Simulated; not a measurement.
TlF:

```
Tl F
1.0
     0.00000    2.74750    3.04000
     2.59000    0.00000    3.04000
     2.59000    2.74750    0.00000
Tl F
1 1
Cartesian
  0.0000 0.0000 0.0000
  2.5900 2.7475 3.0400
```

| Property | Result |
| --- | --- |
| Program | unnamed code |
| Task | relaxation of cell and atoms |
| Functional | BLYP |
| Potentials or basis | all-electron LAPW, scalar-relativistic |
| Basis error allowed | 0.001 eV/atom |
| k mesh | 8 × 8 × 8 |
| Occupations | fermi-dirac, width 0.05 eV |
| Spin | no spin polarisation |

At the start: volume 21.63 Å³/atom.

Question: How do energy, volume and symmetry change on relaxing?

Answer: Over 6 steps the energy falls by 76.3 meV/atom and the volume is 24.29 Å³/atom (+12.3 %); space group Fm-3m (No. 225, to 0.05 Å).

The path:
```
step  energy change (eV)  largest force (eV/Å)  volume (Å³)
   1              0.0000                0.0000        43.27
   2             -0.1186                0.0000        47.32
   3             -0.1390                0.0000        48.65
   4             -0.1521                0.0000        48.33
   5             -0.1523                0.0000        48.57
   6             -0.1525                0.0000        48.57
```

Final structure:
```yaml
crystal:
  lattice:
    - [0.00000, 2.89718, 2.89842]
    - [2.89209, 0.00000, 2.89842]
    - [2.89209, 2.89718, 0.00000]
  atoms:
    - { symbol: Tl, position: [0.00000, 0.00000, 0.00000] }
    - { symbol: F, position: [0.50000, 0.50000, 0.50000] }
```

A run of the BLYP cell relaxation behind this (2 atoms in its input) took 92 s of wall time on one thread of Arm Neoverse V2, with a peak memory of 0.49 GiB. Launch command: `dft run input.yaml --threads 1 --pin off --max-ram 3072MiB --backend cpu --events-out ev --progress --plain --runs-dir out`. The host was shared with other jobs. The program was a development build.
